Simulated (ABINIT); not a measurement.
# ZnS (F-43m) in ABINIT: settings compared, part 2 of 2

ABINIT 10.8.3 (patched build). The steps go on from the part before.

### Step 3. Band structure, TB-mBJ

File run.abi:

```
ndtset 2

pp_dirpath "./"
pseudos "Zn.LDA_PW-JTH.xml, S.LDA_PW-JTH.xml"

acell 7.2210310021 7.2210310021 7.2210310021
rprim
     0.0000000000     0.7071067812     0.7071067812
     0.7071067812     0.0000000000     0.7071067812
     0.7071067812     0.7071067812     0.0000000000
ntypat 2
znucl 30 16
natom 2
typat 1 2
xcart
     7.6590599831     7.6590599831     7.6590599831
     0.0000000000     0.0000000000     0.0000000000

ecut 26.0
pawecutdg 48.0

ixc -208012
usekden 1
pawxcdev 0

occopt 3
tsmear 0.00183747

nstep 100
diemix 0.3
optforces 0
optstress 0

iomode 3
prtwf 0
prteig 0
prtebands 0
enunit 1
prtden1 1
prtkden1 1

kptopt1 1
ngkpt1 9 9 9
nshiftk1 1
shiftk1 0.0 0.0 0.0
nband1 13
tolvrs1 1.0e-7

iscf2 -2
getden2 1
getkden2 1
nband2 19
nbdbuf2 4
tolwfr2 1.0e-11
kptopt2 -9
ndivsm2 6
prteig2 1
prtvol2 -3
kptbounds2
     0.0000000000     0.0000000000     0.0000000000
     0.5000000000     0.0000000000     0.5000000000
     0.5000000000     0.2500000000     0.7500000000
     0.3750000000     0.3750000000     0.7500000000
     0.0000000000     0.0000000000     0.0000000000
     0.5000000000     0.5000000000     0.5000000000
     0.6250000000     0.2500000000     0.6250000000
     0.5000000000     0.2500000000     0.7500000000
     0.5000000000     0.5000000000     0.5000000000
     0.3750000000     0.3750000000     0.7500000000
```

Potentials or basis: JTH PAW LDA v2.0.

The run is started by

```bash
> abinit run.abi > log 2>&1
```

run.abo:

```text
.Version 10.8.3 of ABINIT
 DATASET    1 : space group F-4 3 m (#216); Bravais cF (face-center cubic)
================================================================================
 Values of the parameters that define the memory need for DATASET  1.
     intxc =       0    ionmov =       0      iscf =       7    lmnmax =      18
     lnmax =       6     mgfft =      36  mpssoang =       3    mqgrid =    3001
     natom =       2  nloc_mem =       2    nspden =       1   nspinor =       1
    nsppol =       1      nsym =      24    n1xccc =       1    ntypat =       2
    occopt =       3   xclevel =       2
       mpw =        1707          nfft =       46656          nkpt =          35
 PAW method is used; the additional fine FFT grid is defined by:
   mgfftf=        48    nfftf =    110592
================================================================================
================================================================================

 DATASET    2 : space group F-4 3 m (#216); Bravais cF (face-center cubic)
================================================================================
 Values of the parameters that define the memory need for DATASET  2.
     intxc =       0    ionmov =       0      iscf =      -2    lmnmax =      18
     lnmax =       6     mgfft =      36  mpssoang =       3    mqgrid =    3001
     natom =       2  nloc_mem =       2    nspden =       1   nspinor =       1
    nsppol =       1      nsym =      24    n1xccc =       1    ntypat =       2
    occopt =       3   xclevel =       2
       mpw =        1708          nfft =       46656          nkpt =         103
 PAW method is used; the additional fine FFT grid is defined by:
   mgfftf=        48    nfftf =    110592
================================================================================
================================================================================

--------------------------------------------------------------------------------
------------- Echo of variables that govern the present computation ------------
--------------------------------------------------------------------------------
 -outvars: echo values of preprocessed input variables --------
            acell      7.2210310021E+00  7.2210310021E+00  7.2210310021E+00 Bohr
              amu      6.53900000E+01  3.20660000E+01
           diemix      3.00000000E-01
[... 1183 lines left out ...]
 Eigenvalues (   eV  ) for nkpt= 103  k points:
 kpt#   1, nband= 19, wtk=  1.00000, kpt=  0.0000  0.0000  0.0000 (reduced coord)
  -7.37908   -0.27788   -0.27788   -0.27788    0.32874    0.32874    5.70708    5.70708
   5.70708    9.30538   12.85740   12.85740   12.85740   17.36371   17.36371   19.18779
  21.40429   21.40429   21.40429
 kpt#   2, nband= 19, wtk=  1.00000, kpt=  0.0294  0.0000  0.0294 (reduced coord)
  -7.37104   -0.27843   -0.27565   -0.27565    0.32778    0.32938    5.64921    5.68480
   5.68480    9.37303   12.81648   12.89274   12.89274   17.26643   17.37397   19.26058
  21.43613   21.43613   21.44586
 kpt#   3, nband= 19, wtk=  1.00000, kpt=  0.0588  0.0000  0.0588 (reduced coord)
  -7.34694   -0.27996   -0.26894   -0.26894    0.32494    0.33128    5.48789    5.61969
   5.61969    9.56220   12.69975   12.99725   12.99725   17.00116   17.40469   19.47425
  21.53136   21.53136   21.55728
 kpt#   4, nband= 19, wtk=  1.00000, kpt=  0.0882  0.0000  0.0882 (reduced coord)
  -7.30782   -0.28221   -0.25788   -0.25788    0.32041    0.33437    5.25074    5.51608
   5.51608    9.84029   12.52239   13.16643   13.16643   16.62899   17.45544   19.81440
  21.68905   21.68905   21.71475
 kpt#   5, nband= 19, wtk=  1.00000, kpt=  0.1176  0.0000  0.1176 (reduced coord)
[... 381 lines left out ...]
   4.32958   11.12481   12.98297   15.04693   15.06706   18.00901   18.16876   21.57262
  22.85228   23.67972   24.69447
 kpt# 101, nband= 19, wtk=  1.00000, kpt=  0.4000  0.4000  0.7000 (reduced coord)
  -6.34567   -0.13272   -0.01975    0.22687    0.35245    0.59483    1.47713    3.00098
   4.21877   11.00847   12.95091   15.23495   15.45973   17.78363   18.10717   21.95434
  23.32154   23.67954   24.77637
 kpt# 102, nband= 19, wtk=  1.00000, kpt=  0.3875  0.3875  0.7250 (reduced coord)
  -6.31996   -0.13423   -0.00133    0.21005    0.35674    0.61779    1.52566    2.88661
   4.11989   10.89033   12.77591   15.53552   15.83875   17.65390   18.12816   22.13617
  23.51496   23.54693   25.11117
 kpt# 103, nband= 19, wtk=  1.00000, kpt=  0.3750  0.3750  0.7500 (reduced coord)
  -6.30465   -0.13738    0.01244    0.18966    0.36248    0.62876    1.54299    2.88223
   4.03805   10.78923   12.52612   15.80229   16.13676   17.70379   18.26532   21.99599
  23.19858   23.70077   25.47515

== END DATASET(S) ==============================================================
================================================================================

 -outvars: echo values of variables after computation  --------
            acell      7.2210310021E+00  7.2210310021E+00  7.2210310021E+00 Bohr
           etotal1    -5.8925735626E+01
            fcart1     9.9999999999E+99  9.9999999999E+99  9.9999999999E+99
                       9.9999999999E+99  9.9999999999E+99  9.9999999999E+99
            rprim      0.0000000000E+00  7.0710678120E-01  7.0710678120E-01
                       7.0710678120E-01  0.0000000000E+00  7.0710678120E-01
                       7.0710678120E-01  7.0710678120E-01  0.0000000000E+00
           strten1     9.9999999999E+99  9.9999999999E+99  9.9999999999E+99
                       9.9999999999E+99  9.9999999999E+99  9.9999999999E+99
           xangst      4.0529999972E+00  4.0529999972E+00  4.0529999972E+00
                      -8.4940127209E-11 -8.4939602240E-11 -8.4939602240E-11
             xred      7.4999999998E-01  7.4999999998E-01  7.4999999998E-01
                      -1.5717815938E-11 -1.5718010227E-11 -1.5718010227E-11
 Calculation completed.
```

What came out:

* Band gap on the k mesh: 3.60 eV, direct
* Band gap along the path: 3.60 eV, direct
* Valence electrons inside the program's atomic spheres: Zn 10.69; S 3.69

Levels at the corners of the path, in eV from the valence-band top:
```csv
point,band 7,band 8,band 9,band 10,band 11,band 12
Γ,0.00,0.00,0.00,3.60,7.15,7.15
X,-4.09,-2.06,-2.06,4.38,5.00,12.18
W,-4.13,-2.49,-2.47,6.46,6.97,8.81
K,-4.16,-2.82,-1.67,5.08,6.82,10.10
Γ,0.00,0.00,0.00,3.60,7.15,7.15
L,-4.85,-0.80,-0.80,4.50,7.58,7.58
U,-4.16,-2.82,-1.67,5.08,6.82,10.10
W,-4.13,-2.49,-2.47,6.46,6.97,8.81
L,-4.85,-0.80,-0.80,4.50,7.58,7.58
K,-4.16,-2.82,-1.67,5.08,6.82,10.10
```

Caveat: the constant c of TB-mBJ comes from the pseudo density here, which moves gaps by up to 0.3 eV between sets of potentials; the PAW data sets were made with another functional, which shifts forces and pressure a little.

### Step 4. Equation of state, LDA

File run.abi:

```
ndtset 7
getwfk -1
scalecart1 3*0.9795861087
scalecart2 3*0.9864848297
scalecart3 3*0.9932883884
scalecart4 3*1.0000000000
scalecart5 3*1.0066227096
scalecart6 3*1.0131594038
scalecart7 3*1.0196128224

pp_dirpath "./"
pseudos "Zn.LDA_PW-JTH.xml, S.LDA_PW-JTH.xml"

acell 7.2210310021 7.2210310021 7.2210310021
rprim
     0.0000000000     0.7071067812     0.7071067812
     0.7071067812     0.0000000000     0.7071067812
     0.7071067812     0.7071067812     0.0000000000
ntypat 2
znucl 30 16
natom 2
typat 1 2
xred
     0.7500000000     0.7500000000     0.7500000000
     0.0000000000     0.0000000000     0.0000000000

ecut 22.0
pawecutdg 44.0

kptopt 1
ngkpt 9 9 9
nshiftk 1
shiftk 0.0 0.0 0.0

ixc 7

nband 13
occopt 3
tsmear 0.00183747

nstep 100
tolvrs 1.0e-9

iomode 3
prtwf 1
prtden 0
prteig 0
prtebands 0
enunit 1
```

The run is started by

```bash
> abinit run.abi > log 2>&1
```

Results (log left out):

```yaml
Equilibrium_volume: "18.56 Å³/atom (rough: see the caveat)"
Bulk_modulus: 87 GPa (rough)
```

Energy against volume, from the lowest point:
```
volume (Å³/atom)  energy (meV/atom)
          18.543               0.00
          18.938               1.99
          19.332               8.04
          19.727              17.74
          20.121              30.68
          20.516              46.51
          20.910              64.90
```

Caveat: pressures at fixed basis lie under the slope of the energies; the minimum lies near or beyond the end of the volumes run.

### Step 5. Overview

| task | level | potentials or basis | cutoff (eV) | fine-grid cutoff | gap on the mesh (eV) |
| --- | --- | --- | --- | --- | --- |
| band structure | r2SCAN | JTH PAW PBE v2.0 | 707 | 1306.15 eV | 2.64 |
| band structure | TB-mBJ | JTH PAW LDA v2.0 | 707 | 1306.15 eV | 3.60 |
| equation of state | LDA | JTH PAW LDA v2.0 | 599 | 1197.3 eV | - |

Alike in all rows: no spin polarisation; cell as given; k mesh 9 × 9 × 9; smearing fermi-dirac 0.05 eV.

Caveats: the PAW data sets were made with another functional, which shifts forces and pressure a little (some runs); the constant c of TB-mBJ comes from the pseudo density here, which moves gaps by up to 0.3 eV between sets of potentials (some runs); pressures at fixed basis lie under the slope of the energies (some runs); the minimum lies near or beyond the end of the volumes run (some runs).

Absolute energies hang on the potentials; compare differences alone.

### Step 6. Against experiment

Step 2. Measured gap of ZnS: 3.85 eV (direct; 19 K; quoted in “Electronic, vibrational, and thermodynamic properties of ZnS (zincblende and rocksalt structure)”, 2009, arxiv:0911.5022). This calculation gives 2.64 eV (-1.21 eV). The value is that of r2SCAN, without temperature or zero-point motion.

Step 3. Measured gap of ZnS: 3.85 eV (direct; 19 K; quoted in “Electronic, vibrational, and thermodynamic properties of ZnS (zincblende and rocksalt structure)”, 2009, arxiv:0911.5022). This calculation gives 3.60 eV (-0.25 eV). The value is that of TB-mBJ, without temperature or zero-point motion.
